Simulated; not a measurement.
The geometry is COD entry 1528454, unchecked; take it as a test cell.

Li$_{2}$PdO$_{2}$: DFT, PBE, PAW with the program's default frozen-core files, scalar-relativistic.

```yaml
crystal:
  lattice:
    - [-1.4875, 1.87, 4.677]
    - [1.4875, -1.87, 4.677]
    - [1.4875, 1.87, -4.677]
  atoms:
    - { symbol: Li, position: [0.265, 0.265, 0.0] }
    - { symbol: Li, position: [0.735, 0.735, 0.0] }
    - { symbol: Pd, position: [0.0, 0.0, 0.0] }
    - { symbol: O, position: [0.143, 0.643, 0.5] }
    - { symbol: O, position: [0.857, 0.357, 0.5] }
kpoints:
  mp_grid: { grid: [9, 11, 13] }
  band_path:
    path:
      - [0.0, 0.0, 0.0]
      - [0.5, 0.5, -0.5]
      - [0.2752882757, 0.7247117243, -0.2752882757]
      - [-0.2752882757, 0.2752882757, 0.2752882757]
      - [0.0, 0.0, 0.0]
      - [0.2899657974, -0.2899657974, 0.2899657974]
      - [0.7100342026, 0.2899657974, -0.2899657974]
      - [0.5, 0.5, -0.5]
      - [0.0, 0.0, 0.0]
    npoints: 8
scf:
  occupations: { method: fermi_dirac, width: 0.08 }
hamiltonian:
  xc: pbe
  pseudopotentials: { kind: paw }
output:
  forces: true
  stress: true
  eigenvalues: true
  efg: { contact_densities: true }
  populations: true
  bader: true
  dos: { projected: true, de: 0.2, e_range: [-14, 8] }
```

Output:

```
Warning: crystal.symmetry: narrowed to the stabiliser of the k-point mesh — unitary ops 8 → 2; excluded 6 operations that carry a point of the 9×11×13 mesh (shift [0, 0, 0]) off the mesh (the run samples exactly the mesh kpoints.mp_grid names, as under crystal.symmetry.detect: false, and its converged state has the mesh's symmetry, not the crystal's; ε∞, the Born charges and the force constants of a linear response (`dielectric:` by the response, `phonons.method: dfpt`) are averaged over those of the crystal's operations that the state keeps within a tolerance, where `mesh_tensors`, `unaveraged_element` or `gamma_mean_max_change_ev_ang2` stands beside them; a row that `dielectric.field_direction` solves alone is averaged likewise, with nothing beside; a Γ-centred mesh of equal divisions is mapped onto itself by every operation and keeps the whole group, as does a half-shifted one under kpoints.further_shifts: images)
basis.fft_grid_basis auto: the FFT boxes are laid along the combinations [[1, 0, 1], [0, 1, 1], [0, 0, 1]] of the cell's own vectors, 3.740, 2.975 and 5.252 Å long. The dense box has 25×20×36 points. Along the cell's own vectors, as sized, it would have 36×36×36, 2.59 times as many. Of the 8 symmetry operations that the crystal satisfies within crystal.symmetry.tolerance (time reversal apart; of a slab, those that keep its plane) the dense box along the cell's own vectors carries 8, and the one as laid loses 6 of those. basis.fft_grid_basis: typed keeps the cell's own vectors: state it where this run's energies or levels are differenced outside the engine with another run's, or held beside a run that keeps those vectors.
Pd: output.efg is read without spin–orbit coupling, which moves field gradients at and beside such atoms by some per cent and up to a factor of two; PAW files take it under magnetization.noncollinear and magnetization.spin_orbit
Engine: dft
Pseudopotentials: kind: paw
Pseudopotential: Li, paw, valence charge 3, recommended cutoff 420 eV (normal)
Pseudopotential: Pd, paw, valence charge 18, recommended cutoff 420 eV (normal)
Pseudopotential: O, paw, valence charge 6, recommended cutoff 420 eV (normal)
Functional definition: PBE
  parameter kappa = 0.804
  parameter beta = 0.06672455060314922
  exchange = pbe_x(kappa = kappa, mu = beta*pi^2/3)
  correlation = pbe_c(beta = beta)
Crystal: 5 atoms, lattice volume = 52.039 Å³
Basis set: ecut = 420 eV, 1009 PW (Γ), FFT grids on a1+a3, a2+a3, a3, exchange–correlation on 50×40×72 points (8 copies of the dense FFT grid, shifted against one another)
Bands: 23, of which v1, the nominal top of the filled ones, is band 18 counted from 1 (17 counted from 0)
Symmetry: 2 space group operations
k-points: 644 of 1287
Non-local potential: Li, projectors of the file, l = 0: 3, l = 1: 2, l = 2: 1
Non-local potential: Pd, projectors of the file, l = 0: 2, l = 1: 2, l = 2: 2, l = 3: 1
Non-local potential: O, projectors of the file, l = 0: 2, l = 1: 2, l = 2: 1
PAW form: soft (Blöchl's): semilocal exchange-correlation on the pseudo side does not see the compensation charge
PAW one-centre angular grid: Li, 110 points (default); XC on 64 Gauss nodes
PAW one-centre angular grid: Pd, 590 points (default); XC on 64 Gauss nodes
PAW one-centre angular grid: O, 110 points (default); XC on 64 Gauss nodes
Initial density: superposition of atomic densities (neutral atoms: chi_scale 0, normalization atom), corrected by the library's trained network
Initial wavefunctions: pseudopotential atomic-orbital guess
Functional: x = pbe(κ = 0.804, μ = 0.2195149727645171), c = pbe(β = 0.06672455060314922)
SCF iter   1: F=—  HF=-8518.540852 eV  |F-HF|=—  |Δ(HF+E_count)|=         —  Δρ=2.07e-3  dr2=9.75e-4  ethr=1.77e-3  ⟨swp⟩=5.8  Hψ=66155  notcnv=0
preconditioner: auto → none  [insulator: Δε(μ)=1.410 eV  Ē_g=12.243 eV  σ=0.080 eV  W_gap=1.00  n_scr=10 (ndim 8)  ℏωp=25.2 eV  f_vac=0.063  D(μ)=0.00/eV (n_scr^D=0)  ε∞_Penn≈5.2]
SCF iter   2: F=—  HF=-8518.542333 eV  |F-HF|=—  |Δ(HF+E_count)|=   1.48e-3  Δρ=1.66e-3  dr2=9.85e-4  ethr=2.71e-6  ⟨swp⟩=2.0  Hψ=27704  notcnv=0
SCF iter   3: F=—  HF=-8518.542278 eV  |F-HF|=—  |Δ(HF+E_count)|=   5.49e-5  Δρ=8.03e-4  dr2=1.18e-4  ethr=2.71e-6  ⟨swp⟩=2.0  Hψ=20294  notcnv=0
SCF iter   4: F=—  HF=-8518.542463 eV  |F-HF|=—  |Δ(HF+E_count)|=   1.85e-4  Δρ=2.97e-4  dr2=1.68e-5  ethr=3.28e-7  ⟨swp⟩=2.0  Hψ=20838  notcnv=0
SCF iter   5: F=—  HF=-8518.542376 eV  |F-HF|=—  |Δ(HF+E_count)|=   8.70e-5  Δρ=6.65e-5  dr2=6.60e-7  ethr=4.67e-8  ⟨swp⟩=2.0  Hψ=23828  notcnv=0
SCF iter   6: F=-8518.542378 eV  HF=-8518.542378 eV  |F-HF|=1.85e-7  |Δ(HF+E_count)|=   2.02e-6  Δρ=1.87e-5  dr2=5.40e-8  ethr=2.78e-10  ⟨swp⟩=3.0  Hψ=56235  notcnv=0
SCF 1 converged in 6 iterations: F = -8518.542378 eV  dr2 = 5.40e-8
  greatest PAW one-centre occupation: 1.000 electrons in one spin orbital (limit 2), on the Li atom at site 1 (counted from 0), in its partial waves of l = 0
NSCF: frozen V_eff on 65 k-points
SCF converged after 6 iterations
Free energy (F): -8518.542378 eV
Harris-Foulkes:  -8518.542378 eV  (|F-HF|=1.85e-7)
Internal energy: -8518.542361 eV  (E = F + TS)
E sigma→0 (E₀):  -8518.542370 eV
Entropy (-TS):   -0.000017 eV (-0.003 meV/atom)
Fermi energy:    9.149468 eV
--- Per-component energies (eV) ---
  E_band       = -482.076752
  E_kinetic    = 912.011897
  E_local      = -3827.772841  (includes V_loc(G=0)·N_el)
  E_nonlocal   = 248.255839
  E_hartree    = 1520.429469
  E_xc         = -339.262487
  E_vxc        = -429.651241  (∫ρ·V_xc dr)
  E_paw        = -4108.522930  (= ΣΔE_a)
  E_vpaw       = -425.784450  (= ΣTr[D̂ρ^β])
  E_aug_tail   = 0.005148  (compensation charges beyond the density's cutoff)
  E_ewald      = -2923.686455
  E_smearing   = -0.000017  (= −TS)
  E_closure    = 0.000000  (closes the sum)
  Σ components = -8518.542378   (vs F -8518.542378, Δ=0.00e0)
--- Forces (eV/Å), atoms counted from 1 ---
  atom   1  Li     0.00000029     0.00002487     1.02863355
  atom   2  Li    -0.00000029    -0.00002487    -1.02863355
  atom   3  Pd     0.00000000     0.00000000     0.00000000
  atom   4  O      0.00001395     0.00000460     1.21244212
  atom   5  O     -0.00001395    -0.00000460    -1.21244212
  max |Σ_I F_I| component: 0.00e0 eV/Å
--- Stress (GPa, compression-positive) ---
       14.866573       0.000013      -0.000126
        0.000013       0.045184       0.000051
       -0.000122       0.000057      12.163730
  P = ⅓ Tr σ = 9.0252 GPa (90.252 kbar)
--- PAW observables at the nuclei: V_zz in 10²¹ V/m², potentials from the cell's mean, atoms counted from 1 ---
  atom   1  Li V_zz =    +0.042618   η = 0.8676   by run symmetry: allowed
            electrostatic potential = -171.268237 V   contact ρ = 94.656067 e/Å³
  atom   2  Li V_zz =    +0.042618   η = 0.8676   by run symmetry: allowed
            electrostatic potential = -171.268237 V   contact ρ = 94.656067 e/Å³
  atom   3  Pd V_zz =   -15.204999   η = 0.3039   by run symmetry: allowed
            electrostatic potential = -7243.071444 V   contact ρ = 865654.623895 e/Å³
  atom   4  O  V_zz =    -8.265527   η = 0.3390   by run symmetry: allowed
            electrostatic potential = -622.692947 V   contact ρ = 2155.755761 e/Å³
  atom   5  O  V_zz =    -8.265527   η = 0.3390   by run symmetry: allowed
            electrostatic potential = -622.692947 V   contact ρ = 2155.755761 e/Å³
--- Band table (eV; the first three rows and the last of 644) ---
  k-point 0: bands = ["-75.8669", "-41.9433", "-41.8729", "-40.9521", "-36.2940", "-36.1330", "-10.3372", "-9.3749", "1.7803", "2.0700", "3.5333", "5.4747", "5.5268", "5.8121", "5.9438", "7.0364", "7.0410", "8.0135", "10.3241", "11.7861", "13.4185", "18.6512", "19.7614"]
  k-point 1: bands = ["-75.8665", "-41.9423", "-41.8794", "-40.9519", "-36.2886", "-36.1368", "-10.2965", "-9.4021", "1.8742", "2.1174", "3.5678", "5.0508", "5.2239", "5.8229", "6.1319", "7.1653", "7.1964", "7.9764", "10.3214", "11.9379", "13.7233", "18.6167", "18.9538"]
  k-point 2: bands = ["-75.8654", "-41.9395", "-41.8975", "-40.9512", "-36.2737", "-36.1471", "-10.1822", "-9.4770", "2.1454", "2.2555", "3.6764", "4.3084", "4.7444", "5.5103", "6.5276", "7.4102", "7.4539", "7.8502", "10.3501", "12.2924", "14.5153", "18.1872", "18.4606"]
  k-point 643: bands = ["-75.8650", "-41.9388", "-41.9016", "-40.9537", "-36.2373", "-36.1810", "-10.0917", "-9.5587", "2.2253", "2.3787", "3.6700", "4.0246", "4.1169", "5.4434", "7.1113", "7.3304", "7.7842", "7.9130", "10.3279", "12.5524", "15.6476", "16.8906", "17.6628"]
--- Löwdin populations: 5 sites ---
  site symbol       q [e]
     0     Li      2.3351
     1     Li      2.3351
     2     Pd     16.7619
     3      O      7.0988
     4      O      7.0988
  spilling = 0.010283 (of n_electrons = 36.000000)
--- Bader charges: 5 sites ---
  site symbol  charge [e]  shift [e]
     0     Li      0.8728     0.0010
     1     Li      0.8728     0.0010
     2     Pd      0.7254     0.0033
     3      O     -1.2355     0.0026
     4      O     -1.2355     0.0026
  estimated error of the sums over rays = 5.7e-4 e
```

populations.tsv:

```
# site	symbol	l	j	q
# orbitals = lowdin
# n_electrons = 36.000000
# spilling = 0.010283
0	Li	0_1S	-	1.938885
0	Li	0_2S	-	0.396230
1	Li	0_1S	-	1.938885
1	Li	0_2S	-	0.396230
2	Pd	0_4S	-	1.986224
2	Pd	1_4P	-	5.993735
2	Pd	2_4D	-	8.781942
3	O	0_2S	-	1.814325
3	O	1_2P	-	5.284520
4	O	0_2S	-	1.814325
4	O	1_2P	-	5.284520
```

bader_charges.tsv:

```
# site	symbol	x_ang	y_ang	z_ang	partial_charge_e	electrons	volume_ang3	relative_density_drop	shared_charge_e	partial_wave_shift_e
# quadrature_error_electrons = 5.7e-4
0	Li	0.0000	0.0000	2.4788	0.87282	2.12718	2.97	-	0.87282	0.00096
1	Li	0.0000	0.0000	6.8752	0.87282	2.12718	2.97	-	0.87282	0.00096
2	Pd	0.0000	0.0000	0.0000	0.72538	45.27462	18.82	-	0.72538	0.00335
3	O	1.4875	0.0000	1.3376	-1.23552	9.23552	13.64	-	-1.23552	0.00263
4	O	0.0000	1.8700	3.3394	-1.23551	9.23551	13.64	-	-1.23551	0.00263
```

The run behind this (5 atoms in its input) took 58 s (wall time) on 2 threads (processor not recorded). The program was a development build.
